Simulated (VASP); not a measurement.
# BP: single point with PBE

The system is BP.

```
B P
1.0
     3.33179    0.00000    0.00000
    -1.66589    2.63691    0.00000
     0.00000    0.00000    5.29007
B P
2 2
Direct
  0.66667 0.33333 0.50041
  0.33333 0.66667 0.00041
  0.66667 0.33333 0.87459
  0.33333 0.66667 0.37459
```

Measurements of this composition are mostly on another form, of space group No. 216.

The cell isn't the ideal one: strain +0.0450 x Voigt [1, -1, 0, 0, 0, 0], atoms carried along.

* Program: VASP 6.6.1
* Task: single point
* Functional: PBE
* Potentials or basis: VASP PAW PBE potentials, release 64 (B, P)
* Cutoff: 520 eV
* k mesh: 12 × 12 × 6
* Occupations: gaussian, width 0.05 eV
* Spin: no spin polarisation
* Dipole correction: no
* Further INCAR settings: ALGO = Fast; EDIFF = 1e-06; NBANDS = 16

- Pressure: 2.8 GPa
- Largest force: 0.748 eV/Å
- Band gap on the k mesh: 0.10 eV, indirect (least direct gap 2.05 eV)

Forces on the atoms (eV/Å):
```
B    0.000  0.722  0.087
B    0.000 -0.722  0.087
P    0.000  0.743 -0.087
P    0.000 -0.743 -0.087
```

Stress tensor (GPa, compression positive):
```
-13.76   0.00   0.00
  0.00  20.77   0.00
  0.00   0.00   1.36
```

Levels at points of the mesh, in eV from the valence-band top:
```
           k point  band 6  band 7  band 8  band 9  band 10  band 11
(0.00, 0.00, 0.00)   -0.57   -0.28    0.00    2.05     2.15     3.00
(0.50, 0.00, 0.00)   -4.52   -3.95   -1.83    1.57     3.79     4.65
(0.00, 0.50, 0.00)   -5.23   -4.42   -2.88    0.10     2.91     3.65
(0.00, 0.00, 0.50)   -1.62   -1.25   -1.25    3.07     3.07     3.42
(0.50, 0.00, 0.50)   -3.67   -3.11   -3.11    2.39     2.39     2.61
(0.00, 0.50, 0.50)   -4.31   -3.36   -3.36    1.10     1.10     2.74
```

Run time: 110 s on 1 thread of Intel(R) Xeon(R) Platinum 8259CL CPU @ 2.50GHz (Skylake/Cascade Lake), on a shared host, peak memory 0.23 GiB.

A k mesh can miss the band edges.
